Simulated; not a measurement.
This script for a comparison of functionals at one structure of CdTe, space group Cmcm with the program's Python interface holds a mistake.

The script, `xc.py`:
```python
"""One structure of CdTe under several functionals."""

import csv

import dft as az

structure = (
    az.Lattice.from_parameters(6.130582, 6.189218, 6.090652, alpha=90, beta=90, gamma=90)
    .space_group(63, hermann_mauguin="Cmcm")
    .atom("Cd", (0.5, 0.22297, 0.75))
    .atom("Te", (0.5, 0.733863, 0.75))
    .primitive()
)

job = (
    structure.calculation()
    .basis(450)
    .occupations("fixed")
    .pseudopotentials("paw")
    .kpoints(6, 6, 4, center="gamma")
    .stress()
    .band_table()
)

rows = []
for value in ["lda", "pbesol", "blyp"]:
    summary = job.functional(value).run().report
    rows.append((value, summary["free_energy_ev"] / len(summary["lattice"]["sites"]), summary["n_iterations"], sum(summary["stress_gpa"][i][i] for i in range(3)) / 3, summary["gap_by_band_count_ev"], summary["n_kpoints"]))

with open("xc.csv", "w", newline="") as handle:
    writer = csv.writer(handle)
    writer.writerow(["functional", "F/atom (eV)", "iterations", "P (GPa)", "gap by band count (eV)", "k-points"])
    writer.writerows([round(v, 5) if isinstance(v, float) else v for v in row] for row in rows)
print(open("xc.csv").read())
```

```console
$ python xc.py
RunWarning: iter 1: σ=0 fill of 36 bands saw a band overlap (occupied 9.5716 eV > unoccupied 8.0813 eV) — on an unconverged iterate often a transient of an unconverged empty band; one that stands at [...]
RunWarning: the bands overlap at the fill by count (36 filled at each k-point of a channel): the highest filled level, 9.550258 eV at k-index 6, stands 1.4926 eV over the lowest empty one, 8.057625 [...]
functional,F/atom (eV),iterations,P (GPa),gap by band count (eV),k-points
lda,-7472.71669,7,-4.74328,-1.49263,39
pbesol,-7543.00442,6,-3.05472,-1.38651,39
blyp,-7633.8692,7,3.4574,-1.39734,39
```
(Warnings from the package without file and line, shortened, repeats left out.)

The script ran to its end, but the result can't be trusted. Why?

The fault: fixed occupations, though the bands overlap at this level of theory. Mended:

```diff
--- before
+++ after
@@ -17,3 +17,3 @@
     .basis(450)
-    .occupations("fixed")
+    .occupations("fermi_dirac", width=0.1)
     .pseudopotentials("paw")
@@ -21,3 +21,2 @@
     .stress()
-    .band_table()
 )
@@ -27,3 +26,3 @@
     summary = job.functional(value).run().report
-    rows.append((value, summary["free_energy_ev"] / len(summary["lattice"]["sites"]), summary["n_iterations"], sum(summary["stress_gpa"][i][i] for i in range(3)) / 3, summary["gap_by_band_count_ev"], summary["n_kpoints"]))
+    rows.append((value, summary["free_energy_ev"] / len(summary["lattice"]["sites"]), summary["n_iterations"], sum(summary["stress_gpa"][i][i] for i in range(3)) / 3, summary["n_kpoints"]))
 
@@ -31,3 +30,3 @@
     writer = csv.writer(handle)
-    writer.writerow(["functional", "F/atom (eV)", "iterations", "P (GPa)", "gap by band count (eV)", "k-points"])
+    writer.writerow(["functional", "F/atom (eV)", "iterations", "P (GPa)", "k-points"])
     writer.writerows([round(v, 5) if isinstance(v, float) else v for v in row] for row in rows)
```

With that change:

```console
$ python xc.py
functional,F/atom (eV),iterations,P (GPa),k-points
lda,-7472.74761,6,-4.84194,39
pbesol,-7543.0313,6,-3.16225,39
blyp,-7633.89628,6,3.38466,39
```

Reading the output:
- BLYP can be off by several per cent in the lattices of metals, and by several GPa in the pressure at a fixed cell.
- For a metal this k-point mesh is coarse: on a finer one energies can move by several to tens of meV an atom and pressures by half a GPa or more, differences at one mesh by less.
- Pressure is positive in compression.
- The structure comes from a database of computed cells and needn't be a stable or known phase.
- Total energies of different functionals can't be compared; pressures, moments and gaps at this one structure can.
- Run time: 22 s on 1 thread of Arm Neoverse V2 (shared host), peak memory 0.51 GiB.
